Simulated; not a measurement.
# MnSe: what changed settings do

All trials start from this input:

```yaml
crystal:
  lattice:
    - [0.0, 2.724, 2.724]
    - [2.724, 0.0, 2.724]
    - [2.724, 2.724, 0.0]
  atoms:
    - { symbol: Mn, position: [0.0, 0.0, 0.0], spin: 4.0 }
    - { symbol: Se, position: [0.5, 0.5, 0.5] }
basis:
  ecutwfc: 420
kpoints:
  mp_grid: { grid: [4, 4, 4] }
hamiltonian:
  xc: pbe
scf:
  occupations: { method: gaussian, width: 0.1 }
  lower_state_search: "off"
output:
  forces: true
  stress: true
  eigenvalues: true
  populations: true
magnetization:
  spin_polarized: true
```

Command:

```bash
dft run input.yaml --threads 1 --pin off --max-ram 1331MiB --backend cpu --events-out ev --progress --plain --runs-dir out
```

The run converges in 12 SCF iterations on 8 irreducible k-points: pressure -2.30 GPa, no gap, cell moment 4.63 μB.

Settings here are deliberately varied, not converged. Each trial's input is given as a difference from the reference's; energies are extrapolated to zero smearing where there is one, and pressure is positive in compression. Charged cells sit in a uniform background, and their pressures hang on that convention.

Question: Trial 1:

```diff
 crystal:
   atoms:
-    - { symbol: Mn, position: [0.0, 0.0, 0.0], spin: 4.0 }
-    - { symbol: Se, position: [0.5, 0.5, 0.5] }
+    - { symbol: Mn, position: [0.0, 0.0, 0.0], spin: 4.64 }
+    - { symbol: Se, position: [0.5, 0.5, 0.5], spin: 0.11 }
 basis:
+  ecutrho_ratio: 2
 scf:
+  max_iter: 94
```

How does this run end?

Answer: The run converges in 15 SCF iterations on 8 irreducible k-points: energy 2.47 meV per atom below the reference, pressure -2.14 GPa, no gap, cell moment 4.63 μB. It warns that the density cutoff lies under the recommended one.

Question: Trial 2:

```diff
 crystal:
   atoms:
-    - { symbol: Mn, position: [0.0, 0.0, 0.0], spin: 4.0 }
-    - { symbol: Se, position: [0.5, 0.5, 0.5] }
+    - { symbol: Mn, position: [0.0, 0.0, 0.0], spin: 4.64 }
+    - { symbol: Se, position: [0.5, 0.5, 0.5], spin: 0.11 }
 hamiltonian:
+  hubbard: { sites: [{ species: Mn, l: d, u: 6.3, j: 0.52 }] }
 scf:
-  occupations: { method: gaussian, width: 0.1 }
+  occupations: { method: gaussian, width: 0.034 }
```

What does the program give?

Answer: The run converges in 11 SCF iterations on 8 irreducible k-points: pressure 6.46 GPa, gap on the sampled k-points 0.25 eV (the reference is a metal, so it comes from the sampling or the changed settings), cell moment 5.00 μB. Under a U the state reached may not be the lowest.

Question: Trial 3:

```diff
 crystal:
   atoms:
-    - { symbol: Mn, position: [0.0, 0.0, 0.0], spin: 4.0 }
+    - { symbol: Mn, position: [0.0, 0.0, 0.0], spin: 0.5 }
+total_charge: 0.25
 kpoints:
-  mp_grid: { grid: [4, 4, 4] }
+  mp_grid: { kspacing: 1.2 }
 hamiltonian:
+  hubbard: { sites: [{ species: Se, l: f, u_eff: 5.0 }] }
+  dispersion: d3bj
 scf:
-  occupations: { method: gaussian, width: 0.1 }
+  occupations: { method: cold, width: 0.017 }
+  max_iter: 63
 magnetization:
+  magnetic_field: 1
```

How does this run end?

Answer: The program refuses the input:

```text
Error: inconsistent input (hamiltonian.hubbard.sites[].l, hamiltonian.hubbard.sites[].shell): the file of Se doesn't list 4f, and it can't be added: PBE doesn't bind the shell 4f of the free atom, whose level lies at +1.12 eV. Type an atom or ion with it (hamiltonian.pseudopotentials.projection_atoms), take another file or name another shell
```

Next try, with these keys changed back:

```diff
 hamiltonian:
-  hubbard: { sites: [{ species: Se, l: f, u_eff: 5.0 }] }
```

The run converges in 14 SCF iterations on 3 irreducible k-points: pressure -12.94 GPa (with the neutralising background of the charged cell), no gap, cell moment 3.25 μB (in the typed magnetic field). It warns that the state wasn't tested for a lower one.

Timing: 5 of the runs behind this (inputs of 2 to 3 atoms) took 1.9 to 9.8 s of wall time each (median 5.1 s), on one thread of Intel Xeon 6975P-C (Granite Rapids), where recorded. Of these: PBE+D3(BJ) single point, 3.2 s; PBE single point (2 runs), 1.9 to 5.1 s each; PBE+U single point, 5.8 s. This isn't a like-for-like benchmark. Some hosts were shared with other jobs. The program was a development build.
